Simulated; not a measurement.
Input for the program (plane-wave DFT, PAW):

```yaml
crystal:
  lattice:
    - [4.0940008647, 0.0, 0.0]
    - [-2.0470004323, 3.5455087519, 0.0]
    - [0.0, 0.0, 5.663]
  atoms:
    - { symbol: Bi, position: [0.3333333333, 0.6666666667, 0.25] }
    - { symbol: Bi, position: [0.6666666667, 0.3333333333, 0.75] }
    - { symbol: Rh, position: [0.0, 0.0, 0.0] }
    - { symbol: Rh, position: [0.0, 0.0, 0.5] }
basis:
  ecutwfc: 420
kpoints:
  mp_grid: { grid: [12, 12, 8] }
hamiltonian:
  xc: pbe
scf:
  occupations: { method: gaussian, width: 0.1 }
output:
  forces: true
  stress: true
  eigenvalues: true
relax:
  adjacent_minimum: "off"
  f_tol: 0.005
  max_steps: 80
  cell: { stress_tol: 0.05 }
```

It can be run as
```bash
dft run input.yaml --threads 1 --pin off --backend cpu --events-out ev --progress --plain --runs-dir out  # memory cap (--max-ram) not shown
```

Level of theory: DFT PBE, scalar-relativistic, plane waves, PAW.

Abridged output (iterations and final results):

```
SCF iter   1: F=—  HF=-37599.412707 eV  |F-HF|=—  |Δ(HF+E_count)|=         —  Δρ=3.26e-3  dr2=6.11e-3  ethr=1.77e-3  ⟨swp⟩=6.3  Hψ=14567  notcnv=0  defer=6
SCF iter   2: F=—  HF=-37599.413456 eV  |F-HF|=—  |Δ(HF+E_count)|=   7.48e-4  Δρ=1.50e-3  dr2=1.15e-3  ethr=9.55e-6  ⟨swp⟩=2.9  Hψ=7878  notcnv=0  defer=10
SCF iter   3: F=—  HF=-37599.413425 eV  |F-HF|=—  |Δ(HF+E_count)|=   3.02e-5  Δρ=3.32e-4  dr2=6.16e-5  ethr=1.79e-6  ⟨swp⟩=2.1  Hψ=4789  notcnv=0  defer=10
SCF iter   4: F=—  HF=-37599.413451 eV  |F-HF|=—  |Δ(HF+E_count)|=   2.54e-5  Δρ=7.77e-5  dr2=6.42e-6  ethr=9.63e-8  ⟨swp⟩=2.1  Hψ=4638  notcnv=0  defer=10
SCF iter   5: F=—  HF=-37599.413450 eV  |F-HF|=—  |Δ(HF+E_count)|=   5.15e-7  Δρ=2.36e-5  dr2=4.14e-7  ethr=1.00e-8  ⟨swp⟩=2.1  Hψ=5635  notcnv=0  defer=10
SCF iter   6: F=-37599.413450 eV  HF=-37599.413450 eV  |F-HF|=1.08e-8  |Δ(HF+E_count)|=   1.24e-7  Δρ=6.47e-6  dr2=4.28e-8  ethr=1.56e-10  ⟨swp⟩=9.5  Hψ=17394  notcnv=0
SCF 1 converged in 6 iterations: F = -37599.413450 eV  dr2 = 4.28e-8
relax step   1: F+E_penalty+E_count = -37599.41345045 eV  Δ(F+E_penalty+E_count) = +0.000e0 eV  max|allowed force component| = 6.939e-17 eV/Å  Δτ_max = 0.0000 Å  P = +6.328 GPa  Ω = 82.200 Å³  (6 SCF iters, dr2 threshold 1.00e-7 eV, accepted)
Crystal: 4 atoms, lattice volume = 93.522 Å³
Basis set: ecut = 420 eV, 1789 PW (Γ), exchange–correlation on 60×60×80 points (8 copies of the dense FFT grid, shifted against one another)
Initial density: handed on by an earlier stage of this run
Initial wavefunctions: those handed on with the density
SCF iter   1: F=—  HF=-37599.315060 eV  |F-HF|=—  |Δ(HF+E_count)|=         —  Δρ=7.83e-3  dr2=6.59e-2  ethr=1.09e-4  ⟨swp⟩=1.1  Hψ=20501  notcnv=0
SCF iter   2: F=—  HF=-37599.313928 eV  |F-HF|=—  |Δ(HF+E_count)|=   1.13e-3  Δρ=4.81e-3  dr2=1.96e-2  ethr=1.03e-4  ⟨swp⟩=2.6  Hψ=6841  notcnv=0
SCF iter   3: F=—  HF=-37599.310740 eV  |F-HF|=—  |Δ(HF+E_count)|=   3.19e-3  Δρ=8.29e-4  dr2=6.25e-4  ethr=3.05e-5  ⟨swp⟩=2.0  Hψ=6500  notcnv=0
SCF iter   4: F=—  HF=-37599.310750 eV  |F-HF|=—  |Δ(HF+E_count)|=   1.04e-5  Δρ=1.27e-4  dr2=1.47e-5  ethr=9.77e-7  ⟨swp⟩=3.0  Hψ=6795  notcnv=0
SCF iter   5: F=—  HF=-37599.310729 eV  |F-HF|=—  |Δ(HF+E_count)|=   2.16e-5  Δρ=3.70e-5  dr2=8.28e-7  ethr=2.29e-8  ⟨swp⟩=2.0  Hψ=5923  notcnv=0
SCF iter   6: F=-37599.310729 eV  HF=-37599.310729 eV  |F-HF|=1.60e-10  |Δ(HF+E_count)|=   5.33e-8  Δρ=5.80e-6  dr2=2.61e-8  ethr=6.25e-10  ⟨swp⟩=6.9  Hψ=15648  notcnv=0
SCF 2 converged in 6 iterations: F = -37599.310729 eV  dr2 = 2.61e-8
relax step   2: F+E_penalty+E_count = -37599.31072863 eV  Δ(F+E_penalty+E_count) = +1.027e-1 eV  max|allowed force component| = 5.609e-17 eV/Å  Δτ_max = 0.0000 Å  P = -7.315 GPa  Ω = 93.522 Å³  energy of the carried Pulay correction = -5.095e-3 eV  (6 SCF iters, dr2 threshold 4.00e-7 eV, rejected (line search))
Crystal: 4 atoms, lattice volume = 87.108 Å³
Basis set: ecut = 420 eV, 1669 PW (Γ), exchange–correlation on 60×60×80 points (8 copies of the dense FFT grid, shifted against one another)
SCF iter   1: F=—  HF=-37599.489970 eV  |F-HF|=—  |Δ(HF+E_count)|=         —  Δρ=4.27e-3  dr2=1.67e-2  ethr=2.52e-5  ⟨swp⟩=2.0  Hψ=18279  notcnv=0
SCF iter   2: F=—  HF=-37599.488173 eV  |F-HF|=—  |Δ(HF+E_count)|=   1.80e-3  Δρ=2.09e-3  dr2=3.60e-3  ethr=2.52e-5  ⟨swp⟩=1.0  Hψ=3705  notcnv=0
SCF iter   3: F=—  HF=-37599.488155 eV  |F-HF|=—  |Δ(HF+E_count)|=   1.82e-5  Δρ=4.90e-4  dr2=2.18e-4  ethr=5.62e-6  ⟨swp⟩=2.0  Hψ=4410  notcnv=0
SCF iter   4: F=—  HF=-37599.488249 eV  |F-HF|=—  |Δ(HF+E_count)|=   9.45e-5  Δρ=1.46e-4  dr2=2.95e-5  ethr=3.40e-7  ⟨swp⟩=2.0  Hψ=4240  notcnv=0
SCF iter   5: F=—  HF=-37599.488278 eV  |F-HF|=—  |Δ(HF+E_count)|=   2.86e-5  Δρ=5.02e-5  dr2=3.51e-6  ethr=4.61e-8  ⟨swp⟩=2.0  Hψ=4975  notcnv=0
SCF iter   6: F=—  HF=-37599.488259 eV  |F-HF|=—  |Δ(HF+E_count)|=   1.93e-5  Δρ=1.14e-5  dr2=1.30e-7  ethr=5.49e-9  ⟨swp⟩=2.0  Hψ=4773  notcnv=0
SCF iter   7: F=—  HF=-37599.488259 eV  |F-HF|=—  |Δ(HF+E_count)|=   2.68e-8  Δρ=3.15e-6  dr2=1.13e-8  ethr=2.02e-10  ⟨swp⟩=2.3  Hψ=5542  notcnv=0
SCF iter   8: F=—  HF=-37599.488259 eV  |F-HF|=—  |Δ(HF+E_count)|=  3.78e-10  Δρ=9.75e-7  dr2=1.30e-9  ethr=1.77e-11  ⟨swp⟩=2.1  Hψ=5993  notcnv=0
SCF iter   9: F=-37599.488259 eV  HF=-37599.488259 eV  |F-HF|=7.28e-12  |Δ(HF+E_count)|=  1.02e-10  Δρ=1.78e-7  dr2=2.35e-11  ethr=1.00e-12  ⟨swp⟩=3.8  Hψ=15494  notcnv=0
SCF 3 converged in 9 iterations: F = -37599.488259 eV  dr2 = 2.35e-11
relax step   3: F+E_penalty+E_count = -37599.48825853 eV  Δ(F+E_penalty+E_count) = -7.481e-2 eV  max|allowed force component| = 1.758e-16 eV/Å  Δτ_max = 0.0000 Å  P = -0.926 GPa  Ω = 87.108 Å³  energy of the carried Pulay correction = -2.287e-3 eV  (9 SCF iters, accepted)
Crystal: 4 atoms, lattice volume = 86.389 Å³
SCF iter   1: F=—  HF=-37599.490784 eV  |F-HF|=—  |Δ(HF+E_count)|=         —  Δρ=4.98e-4  dr2=2.26e-4  ethr=3.08e-7  ⟨swp⟩=3.0  Hψ=18190  notcnv=0
SCF iter   2: F=—  HF=-37599.490755 eV  |F-HF|=—  |Δ(HF+E_count)|=   2.93e-5  Δρ=2.40e-4  dr2=4.62e-5  ethr=3.08e-7  ⟨swp⟩=1.0  Hψ=3705  notcnv=0
SCF iter   3: F=—  HF=-37599.490756 eV  |F-HF|=—  |Δ(HF+E_count)|=   6.13e-7  Δρ=5.90e-5  dr2=3.07e-6  ethr=7.22e-8  ⟨swp⟩=1.7  Hψ=3887  notcnv=0
SCF iter   4: F=—  HF=-37599.490757 eV  |F-HF|=—  |Δ(HF+E_count)|=   1.62e-6  Δρ=1.72e-5  dr2=4.94e-7  ethr=4.80e-9  ⟨swp⟩=1.9  Hψ=4099  notcnv=0
SCF iter   5: F=-37599.490757 eV  HF=-37599.490757 eV  |F-HF|=8.39e-9  |Δ(HF+E_count)|=   2.79e-7  Δρ=5.02e-6  dr2=2.47e-8  ethr=7.72e-10  ⟨swp⟩=2.0  Hψ=4811  notcnv=0
SCF iter   6: F=-37599.490757 eV  HF=-37599.490757 eV  |F-HF|=1.40e-9  |Δ(HF+E_count)|=   1.04e-8  Δρ=1.71e-6  dr2=3.02e-9  ethr=3.86e-11  ⟨swp⟩=1.6  Hψ=10946  notcnv=0
SCF 4 converged in 6 iterations: F = -37599.490757 eV  dr2 = 3.02e-9
relax step   4: F+E_penalty+E_count = -37599.49075741 eV  Δ(F+E_penalty+E_count) = -2.499e-3 eV  max|allowed force component| = 4.163e-17 eV/Å  Δτ_max = 0.0000 Å  P = -0.018 GPa  Ω = 86.389 Å³  energy of the carried Pulay correction = -1.961e-3 eV  (6 SCF iters, dr2 threshold 4.00e-7 eV, accepted)
Initial wavefunctions: pseudopotential atomic-orbital guess (no wavefunctions were taken with the density)
SCF iter   1: F=—  HF=-37599.490309 eV  |F-HF|=—  |Δ(HF+E_count)|=         —  Δρ=5.65e-4  dr2=7.31e-6  ethr=5.92e-8  ⟨swp⟩=4.0  Hψ=26051  notcnv=0
SCF iter   2: F=—  HF=-37599.491973 eV  |F-HF|=—  |Δ(HF+E_count)|=   1.66e-3  Δρ=2.87e-4  dr2=1.80e-6  ethr=1.14e-8  ⟨swp⟩=2.0  Hψ=4775  notcnv=0
SCF iter   3: F=—  HF=-37599.492541 eV  |F-HF|=—  |Δ(HF+E_count)|=   5.67e-4  Δρ=7.86e-6  dr2=8.24e-9  ethr=2.81e-9  ⟨swp⟩=2.0  Hψ=4830  notcnv=0
SCF iter   4: F=—  HF=-37599.492541 eV  |F-HF|=—  |Δ(HF+E_count)|=   3.07e-7  Δρ=1.02e-6  dr2=1.04e-9  ethr=1.29e-11  ⟨swp⟩=2.0  Hψ=6684  notcnv=0
SCF iter   5: F=—  HF=-37599.492541 eV  |F-HF|=—  |Δ(HF+E_count)|=  2.91e-10  Δρ=4.91e-7  dr2=3.43e-10  ethr=1.62e-12  ⟨swp⟩=2.1  Hψ=4722  notcnv=0
SCF iter   6: F=—  HF=-37599.492541 eV  |F-HF|=—  |Δ(HF+E_count)|=  2.55e-10  Δρ=1.95e-7  dr2=6.00e-11  ethr=1.00e-12  ⟨swp⟩=1.8  Hψ=3945  notcnv=0
SCF iter   7: F=-37599.492541 eV  HF=-37599.492541 eV  |F-HF|=0.00e0  |Δ(HF+E_count)|=  2.91e-11  Δρ=3.31e-8  dr2=6.38e-13  ethr=1.00e-12  ⟨swp⟩=4.6  Hψ=12258  notcnv=0
SCF 5 converged in 7 iterations: F = -37599.492541 eV  dr2 = 6.38e-13
SCF converged after 7 iterations
Free energy (F): -37599.492541 eV
Harris-Foulkes:  -37599.492541 eV  (|F-HF|=0.00e0)
Internal energy: -37599.479750 eV  (E = F + TS)
E sigma→0 (E₀):  -37599.486146 eV
Entropy (-TS):   -0.012790 eV (-3.198 meV/atom)
Fermi energy:    15.368721 eV
--- Per-component energies (eV) ---
  E_band       = -438.710555
  E_kinetic    = 1758.740775
  E_local      = -6943.831563  (includes V_loc(G=0)·N_el)
  E_nonlocal   = 1838.199569
  E_hartree    = 2439.183863
  E_xc         = -744.676252
  E_vxc        = -843.990674  (∫ρ·V_xc dr)
  E_paw        = -28508.456831  (= ΣΔE_a)
  E_vpaw       = -1126.197253  (= ΣTr[D̂ρ^β])
  E_aug_tail   = 0.000898  (compensation charges beyond the density's cutoff)
  E_ewald      = -7438.640210
  E_smearing   = -0.012790  (= −TS)
--- Forces (eV/Å), atoms counted from 1 ---
  atom   1  Bi     0.00000000     0.00000000     0.00000000
  atom   2  Bi     0.00000000     0.00000000     0.00000000
  atom   3  Rh     0.00000000     0.00000000     0.00000000
  atom   4  Rh     0.00000000     0.00000000     0.00000000
--- Stress (GPa, compression-positive) ---
       -0.031751       0.000000       0.000000
        0.000000      -0.031751       0.000000
        0.000000       0.000000      -0.027880
  P = ⅓ Tr σ = -0.0305 GPa (-0.305 kbar)
--- Band table (eV; the first three rows and the last of 95) ---
  k-point 0: bands = ["-62.5434", "-62.5260", "-30.6490", "-30.4656", "-30.4656", "-30.4440", "-30.4440", "-30.4350", "-7.4817", "-7.4817", "-7.4368", "-7.4266", "-7.4197", "-7.4197", "-7.4055", "-7.4055", "-7.3946", "-7.3946", "2.5727", "5.2425", "9.9050", "11.2326", "11.2326", "11.8459", "12.8455", "12.8455", "13.5057", "13.5057", "14.4809", "14.4809", "16.6216", "16.6216", "16.6931", "18.5714", "18.7153", "19.6375", "19.6375", "19.9686", "22.0578"]
  k-point 1: bands = ["-62.5427", "-62.5267", "-30.6410", "-30.4648", "-30.4648", "-30.4449", "-30.4449", "-30.4433", "-7.4791", "-7.4791", "-7.4363", "-7.4269", "-7.4212", "-7.4212", "-7.4054", "-7.4054", "-7.3959", "-7.3959", "2.6387", "5.0579", "10.1719", "11.2941", "11.2941", "11.9238", "12.8888", "12.8888", "13.3806", "13.3806", "14.3392", "14.3392", "16.4033", "16.8578", "16.8578", "17.8126", "18.9791", "19.5782", "19.5782", "20.6437", "22.0976"]
  k-point 2: bands = ["-62.5409", "-62.5286", "-30.6180", "-30.4667", "-30.4624", "-30.4624", "-30.4472", "-30.4472", "-7.4717", "-7.4717", "-7.4349", "-7.4278", "-7.4263", "-7.4263", "-7.4051", "-7.4051", "-7.3988", "-7.3988", "2.8346", "4.6132", "10.8440", "11.4756", "11.4756", "12.1311", "13.0152", "13.0152", "13.0425", "13.0425", "14.0551", "14.0551", "15.8023", "16.6526", "17.3955", "17.3955", "19.3929", "19.3929", "19.5606", "21.5083", "22.2180"]
  k-point 94: bands = ["-62.5346", "-62.5346", "-30.5423", "-30.5423", "-30.4576", "-30.4576", "-30.4566", "-30.4566", "-7.4623", "-7.4623", "-7.4429", "-7.4429", "-7.4000", "-7.4000", "-7.3964", "-7.3964", "-7.3945", "-7.3945", "4.5319", "4.5319", "10.7460", "10.7460", "11.5988", "11.5988", "12.3797", "12.3797", "13.5008", "13.5008", "13.5407", "13.5407", "14.4470", "14.4470", "14.8391", "14.8391", "20.0722", "20.0722", "21.9182", "21.9182", "23.1914"]
--- Relaxed structure (4 steps of the walk, 3 accepted, 1 SCFs on fresh bases) ---
  F+E_penalty+E_count = -37599.49254097 eV   max|allowed force component| = 1.619e-17 eV/Å   (the final SCF, on the basis selected at the relaxed cell)
  cell:  # Å, volume = 86.3893 Å³
    - [4.17484157, 0.0, 0.0]
    - [-2.08742078, 3.61551886, 0.0]
    - [0.0, 0.0, 5.72333924]
  atoms:
    - { symbol: Bi, position: [0.33333333, 0.66666666, 0.25] }
    - { symbol: Bi, position: [0.66666666, 0.33333333, 0.75000000] }
    - { symbol: Rh, position: [0.0, 0.0, 0.0] }
    - { symbol: Rh, position: [0.0, 0.0, 0.5] }
```

The relaxation met its thresholds.

Spin–orbit coupling is left out, which can shift energies with elements as heavy as these.

Cost: the PBE cell relaxation behind this (4 atoms in its input) took 98 s (wall time) on one thread (processor not recorded). The program was a development build.
